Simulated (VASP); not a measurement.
# AlN: convergence, surface energy

AlN, slab, 12 atoms in the cell. RPBE; PAW potentials Al, N (PBE set). VASP 6.6.1.

Wanted: surface energy within 0.02 J/m²; top spacing change within 0.8 % of the bulk spacing; face levels within 0.05 eV.

Crystal: AlN, F-43m; Vacuum (Å): 12; k-point spacing in the plane (1/Å): 0.35; Face: (1 1 0).

Face levels: vacuum level at each face, counted from the valence top.

The series start from free planes on each face: 2; EDIFFG: -0.02; SCF threshold EDIFF (eV): 1e-6; ionic algorithm: IBRION 2; LREAL: .FALSE.; Cutoff ENCUT (eV): 525; atomic planes: 6. Each series keeps the choices made before it, and each single choice may use up half of a tolerance. Times cover all steps of a run.

## Free planes on each face

| Free planes on each face | Surface energy (J/m²) | Top spacing change (% of the bulk spacing) | Face levels, largest deviation (eV) |
|---|---|---|---|
| 1 | 2.068 | -8.11 | 0.055 |
| 2 | 2.048 | -8.90 | 0.022 |
| all (reference) | 2.046 | -9.01 | 0.000 |

Chosen: 2, the loosest value from which every tighter one stays within half of the tolerance.

## EDIFFG

| EDIFFG | Surface energy (J/m²) | Top spacing change (% of the bulk spacing) | Face levels, largest deviation (eV) |
|---|---|---|---|
| -0.1 | 2.049 | -9.03 | 0.022 |
| -0.05 | 2.049 | -9.00 | 0.007 |
| -0.02 | 2.048 | -8.90 | 0.000 |
| -0.01 | 2.048 | -8.90 | 0.000 |
| -0.005 (reference) | 2.048 | -8.90 | 0.000 |

Chosen: -0.1.

## SCF threshold EDIFF (eV)

| SCF threshold EDIFF (eV) | Surface energy (J/m²) | Top spacing change (% of the bulk spacing) | Face levels, largest deviation (eV) |
|---|---|---|---|
| 0.0001 | 2.049 | -8.95 | 0.018 |
| 1e-5 | 2.049 | -9.03 | 0.009 |
| 1e-6 | 2.049 | -9.03 | 0.000 |
| 1e-7 (reference) | 2.049 | -9.03 | 0.000 |

Chosen: 0.0001.

## Ionic algorithm

| Ionic algorithm | Surface energy (J/m²) | Top spacing change (% of the bulk spacing) | Face levels, largest deviation (eV) |
|---|---|---|---|
| IBRION 2 | 2.049 | -8.95 | 0.000 |
| IBRION 1 | 2.050 | -8.65 | 0.031 |
| IBRION 1, MAXMIX 40 | 2.052 | -8.45 | 0.010 |
| IBRION 2, POTIM 0.2 | 2.049 | -8.88 | 0.001 |
| IBRION 3 | 2.048 | -8.87 | 0.022 |

Chosen: IBRION 2.

## LREAL

| LREAL | Surface energy (J/m²) | Top spacing change (% of the bulk spacing) | Face levels, largest deviation (eV) |
|---|---|---|---|
| .FALSE. | 2.049 | -8.95 | 0.000 |
| Auto | 2.049 | -8.95 | 0.002 |

Chosen: Auto; it ran faster than the first row here, though the host's load varied.

## Cutoff ENCUT (eV)

| Cutoff ENCUT (eV) | Surface energy (J/m²) | Top spacing change (% of the bulk spacing) | Face levels, largest deviation (eV) | Time (s) |
|---|---|---|---|---|
| 400 | 1.860 | -8.73 | 0.008 | 90 |
| 460 | 2.050 | -8.91 | 0.000 | 90 |
| 525 | 2.049 | -8.95 | 0.003 | 119 |
| 600 (reference) | 2.049 | -8.95 | 0.000 | 167 |

Chosen: 460.

## Atomic planes

| Atomic planes | Surface energy (J/m²) | Top spacing change (% of the bulk spacing) | Face levels, largest deviation (eV) | Time (s) |
|---|---|---|---|---|
| 5 | 2.055 | -8.71 | 0.159 | 80 |
| 6 | 2.050 | -8.91 | 0.001 | 90 |
| 8 (reference) | 2.050 | -8.83 | 0.000 | 124 |

Chosen: 6.

## All choices together

| Input | Surface energy (J/m²) | Top spacing change (% of the bulk spacing) | Face levels, largest deviation (eV) |
|---|---|---|---|
| chosen settings | 2.050 | -8.91 | 0.012 |
| reference settings throughout | 2.047 | -8.92 | 0.000 |

The tolerance is met.

Values of the reference run: Face levels: 5.544, 5.544 eV.

## The input

INCAR.step1:
```
ALGO = Normal
EDIFF = 1E-4
ENCUT = 460
GGA = RP
ISMEAR = 0
KPAR = 8
LASPH = True
LCHARG = False
LREAL = Auto
LWAVE = False
NELM = 120
PREC = Accurate
SIGMA = 0.05
```

INCAR.step3, as INCAR.step1 but for:
```
+ DIPOL = 0.5 0.5 0.5
+ EDIFFG = -0.1
+ IBRION = 2
+ IDIPOL = 3
+ ISIF = 2
+ LDIPOL = True
+ LVACPOTAV = True
+ LVHAR = True
+ NSW = 80
```

KPOINTS.step1:
```
Automatic mesh
0
Gamma
  6 5 34
  0 0 0
```

KPOINTS.step2:
```
Automatic mesh
0
Gamma
  6 5 1
  0 0 0
```

POSCAR.step1:
```
AlN
1.0
    3.1288968659      0.0000000000      0.0000000000
    0.0000000000      4.4249283830      0.0000000000
    1.5644484330      2.2124641915      1.5644484330
Al N
1 1
Direct
    0.0000000000      0.0000000000      0.0000000000
    0.5000000000      0.2500000000      0.0000000000
```

POSCAR.step2:
```
AlN
1.0
    3.1288968659      0.0000000000      0.0000000000
    0.0000000000      4.4249283830      0.0000000000
    0.0000000000      0.0000000000     19.8222421663
Al N
6 6
Direct
    0.2500000000      0.2500000000      0.3026902784
    0.7500000000      0.7500000000      0.3816141671
    0.2500000000      0.2500000000      0.4605380557
    0.7500000001      0.7500000000      0.5394619443
    0.2500000001      0.2500000000      0.6183858329
    0.7500000001      0.7500000000      0.6973097216
    0.7500000000      0.5000000000      0.3026902784
    0.2500000000      0.0000000000      0.3816141671
    0.7500000000      0.5000000000      0.4605380557
    0.2500000001      0.0000000000      0.5394619443
    0.7500000001      0.5000000000      0.6183858329
    0.2500000001      0.0000000000      0.6973097216
```

POSCAR.step3:
```
AlN
1.0
    3.1288968659      0.0000000000      0.0000000000
    0.0000000000      4.4249283830      0.0000000000
    0.0000000000      0.0000000000     19.8222421663
Al N
6 6
Selective dynamics
Direct
    0.2500000000      0.2500000000      0.3026902784  T T T
    0.7500000000      0.7500000000      0.3816141671  T T T
    0.2500000000      0.2500000000      0.4605380557  F F F
    0.7500000001      0.7500000000      0.5394619443  F F F
    0.2500000001      0.2500000000      0.6183858329  T T T
    0.7500000001      0.7500000000      0.6973097216  T T T
    0.7500000000      0.5000000000      0.3026902784  T T T
    0.2500000000      0.0000000000      0.3816141671  T T T
    0.7500000000      0.5000000000      0.4605380557  F F F
    0.2500000001      0.0000000000      0.5394619443  F F F
    0.7500000001      0.5000000000      0.6183858329  T T T
    0.2500000001      0.0000000000      0.6973097216  T T T
```

Commands (each step's output is kept before the next begins):
```
cat potpaw_PBE.64/Al/POTCAR potpaw_PBE.64/N/POTCAR > POTCAR
cp INCAR.step1 INCAR
cp KPOINTS.step1 KPOINTS
cp POSCAR.step1 POSCAR
mpirun -np 8 vasp_std > vasp.out
rm WAVECAR CHG
cp KPOINTS.step2 KPOINTS
cp POSCAR.step2 POSCAR
mpirun -np 8 vasp_std > vasp.out
rm WAVECAR CHG
cp INCAR.step3 INCAR
cp POSCAR.step3 POSCAR
mpirun -np 8 vasp_std > vasp.out
```

Limits: The face is cut as in the bulk; no reconstruction is tried; band edges are those on the mesh, and even and odd meshes hold different points.

The chosen input took VASP 6.6.1 90 s on 8 cores (Intel Xeon 6975P-C (Granite Rapids)), a shared host.
